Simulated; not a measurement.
# ErSi2: single point with PBEsol

ErSi2:

```
Er Si
1.0
     4.07007    0.00000    0.00000
    -2.03504    3.52478    0.00000
     0.00000    0.00000    3.86153
Er Si
1 2
Direct
  0.00000 0.00000 0.00000
  0.33333 0.66667 0.50000
  0.66667 0.33333 0.50000
```

The cell comes from a database or a generator and needn't be the stable form of this composition.

| Item | Value |
| --- | --- |
| Program | unnamed code |
| Task | single point |
| Functional | PBEsol |
| Potentials or basis | built-in PAW |
| Cutoff | 420 eV (not typed: the program's choice for these potentials) |
| k mesh | 8 × 8 × 7 |
| Occupations | fermi-dirac, width 0.05 eV |
| Spin | collinear spin, random start |
| Starting moments | [-2.04, 0.0, 0.0] μB |

```
Pressure               : -2.4 GPa
Band gap on the k mesh : none (metal or under the smearing width)
Net moment             : -2.23 μB per cell
Absolute moment        : 2.64 μB per cell
Site moments           : Er -2.43; Si +0.03 μB
```

Stress tensor (GPa, compression positive):
```
-3.42 -0.23  0.07
-0.23 -3.16 -0.12
 0.07 -0.12 -0.54
```

Levels at points of the mesh, in eV from the Fermi level:
Spin up:
```
            k point  band 12  band 13  band 14  band 15  band 16  band 17
 (0.00, 0.00, 0.00)    -0.78    -0.58    -0.42     0.09     0.36     0.40
(0.00, -0.50, 0.00)    -0.59    -0.49    -0.02     0.15     0.17     1.75
(-0.50, 0.00, 0.00)    -0.49    -0.49    -0.12     0.13     0.18     1.77
```
Spin down:
```tsv
k point	band 14	band 15	band 16	band 17	band 18	band 19
(0.00, 0.00, 0.00)	-1.87	-1.39	-0.94	-0.79	1.42	1.43
(0.00, -0.50, 0.00)	-1.90	-1.87	-1.77	1.59	2.47	3.23
(-0.50, 0.00, 0.00)	-1.87	-1.86	-1.76	1.58	2.46	3.23
```

It took 5.3 min on 2 threads of Intel(R) Xeon(R) Processor @ 2.50GHz (Skylake/Cascade Lake) (shared host), peak memory 1.5 GiB.

Caveat: the magnetic or orbital state may not be the lowest; spin-orbit coupling is left out, which moves the levels of the heavy elements; without U or exact exchange the f levels are misplaced, which can close gaps and shift moments and volumes; the PAW data sets come from PBE, with cores solved anew for the run's functional, which leaves a small shift of forces and pressure. The state reached can hang on the start; a lower one may exist.
